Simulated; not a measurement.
This session for cell relaxations under several functionals of InAs, space group Fm-3m with the Python package of the program (0.2.0) holds a mistake.

Run as a notebook:

**Cell 1**
```python
import warnings

import dft
import numpy as np
```

**Cell 2**
```python
def edges_and_angles(cell):
    cell = np.asarray(cell)
    a, b, c = np.linalg.norm(cell, axis=1)
    cosines = cell[1] @ cell[2] / (b * c), cell[0] @ cell[2] / (a * c), cell[0] @ cell[1] / (a * b)
    return (a, b, c, *np.degrees(np.arccos(cosines)))
```

**Cell 3**
```python
warnings.simplefilter("ignore", dft.DeckWarning)
```

**Cell 4**
```python
crystal = (
    dft.Lattice.fcc(5.75461)
    .space_group(225)
    .atom("In", (0.5, 0.0, 0.0))
    .atom("As", (0.0, 0.0, 0.0))
    .primitive()
)
```

**Cell 5**
```python
crystal.resolved().sites[-1]
```
Output:
```text
Site(symbol='As', position=(0.0, 0.0, 0.0), moment=None, axis=None, held=None, saved=None)
```

**Cell 6**
```python
calculation = (
    crystal.calculation()
    .kpoints(5, 5, 5)
    .occupations(dft.OccupationsMethod.FIXED)
    .accuracy("low")
    .scf(max_iterations=80, extra_bands=12)
    .relax(cell=True)
)
```

**Cell 7**
```python
levels = [("blyp", "d3bj"), ("pbesol", "d3bj"), ("pbesol", "none")]
print("level            a       b       c    alpha   beta  gamma  V/atom  steps")
for name, dispersion in levels:
    seen = []
    run = calculation.functional(name, dispersion=dispersion).session().plan()
    res = run.execute(on_event=lambda e: seen.append(e) if e["event"] == "relax_step" else None)
    cell = res.lattice.cell_ang
    label = name if dispersion == "none" else f"{name}+{dispersion}"
    print("{:13s} {:7.4f} {:7.4f} {:7.4f} {:6.2f} {:6.2f} {:6.2f}".format(label, *edges_and_angles(cell)), f"{abs(np.linalg.det(cell)) / len(res.lattice.sites):7.3f} {len(seen):5d}")
```
Output:
```text
level            a       b       c    alpha   beta  gamma  V/atom  steps
RunWarning: iter 1: σ=0 fill of 14 bands saw a band overlap (occupied 10.4988 eV > unoccupied 8.1529 eV) — on an unconverged iterate often a transient of an unconverged empty band; one that stands at the close is told there (band_overlap_at_count); if the run fails to converge, the spectrum is likely genuinely [...]
RunWarning: a fill by count may have filled part of one level: at k-index 7 the highest filled band, 8.398226 eV, and the lowest empty band, 8.398226 eV, stand 5.329e-15 eV apart, within the solve's uncertainty, 4.472e-6 eV. If they are one level, whatever splits it, however little, can move the result. A smearing [...]
RunWarning: the bands overlap at the fill by count (14 filled at each k-point of a channel): the highest filled level, 10.842011 eV at k-index 6, stands 2.4438 eV over the lowest empty one, 8.398226 eV at k-index 7, so that a fill of the lowest levels lies lower and no gap is reported. A metal, or a carrier in a [...]
blyp+d3bj      4.0560  4.0560  4.0560  60.00  60.00  60.00  23.591     4
RunWarning: this SCF's forces and stress, whichever it reports, may be less accurate than they should be. Ahead of them the orbitals were solved, by the loop's own last solve, its closing phase or the close (the residual-converged pass), until each band's occupation times the norm of its residual had passed under [...]
pbesol+d3bj    3.9620  3.9620  3.9620  60.00  60.00  60.00  21.989     6
pbesol         4.0220  4.0220  4.0220  60.00  60.00  60.00  23.003     5
```

The session ran to its end, but the result can't be trusted. Why?

The fault: fixed occupations, though the bands overlap at this level of theory. Mended:

```diff
--- before
+++ after
@@
     .kpoints(5, 5, 5)
-    .occupations(dft.OccupationsMethod.FIXED)
+    .occupations("fermi_dirac", width=0.05)
     .accuracy("low")
```

The cells in order, each with its output:

(earlier cells as before)

In [6]:
```python
calculation = (
    crystal.calculation()
    .kpoints(5, 5, 5)
    .occupations("fermi_dirac", width=0.05)
    .accuracy("low")
    .scf(max_iterations=80, extra_bands=12)
    .relax(cell=True)
)
```

In [7]:
```python
levels = [("blyp", "d3bj"), ("pbesol", "d3bj"), ("pbesol", "none")]
print("level            a       b       c    alpha   beta  gamma  V/atom  steps")
for name, dispersion in levels:
    seen = []
    run = calculation.functional(name, dispersion=dispersion).session().plan()
    res = run.execute(on_event=lambda e: seen.append(e) if e["event"] == "relax_step" else None)
    cell = res.lattice.cell_ang
    label = name if dispersion == "none" else f"{name}+{dispersion}"
    print("{:13s} {:7.4f} {:7.4f} {:7.4f} {:6.2f} {:6.2f} {:6.2f}".format(label, *edges_and_angles(cell)), f"{abs(np.linalg.det(cell)) / len(res.lattice.sites):7.3f} {len(seen):5d}")
```
```text
level            a       b       c    alpha   beta  gamma  V/atom  steps
blyp+d3bj      4.0343  4.0343  4.0343  60.00  60.00  60.00  23.214     5
pbesol+d3bj    3.9516  3.9516  3.9516  60.00  60.00  60.00  21.816     5
pbesol         4.0017  4.0017  4.0017  60.00  60.00  60.00  22.656     5
```

These settings explore the input space; cutoff and mesh may be short of convergence. Forces vanish by symmetry, so the ions can't move, and the end may be a saddle. BLYP and dispersion corrections can be off by several per cent in the lattices of metals, and by several GPa in the pressure at a fixed cell. For a metal this k-point mesh is coarse: on a finer one energies can move by several to tens of meV an atom and pressures by half a GPa or more, differences at one mesh by less. Edges and angles are those of the cell as typed, here a primitive one, not of the conventional cell. This is a high-temperature or high-pressure form, not the ambient phase. This cell is a computed structure, which may not be the phase found in nature. Timing: 10 s on 1 thread of Arm Neoverse V2 (shared host), peak memory 0.4 GiB.

(Lines on the test bed's own set-up are left out of the output.)
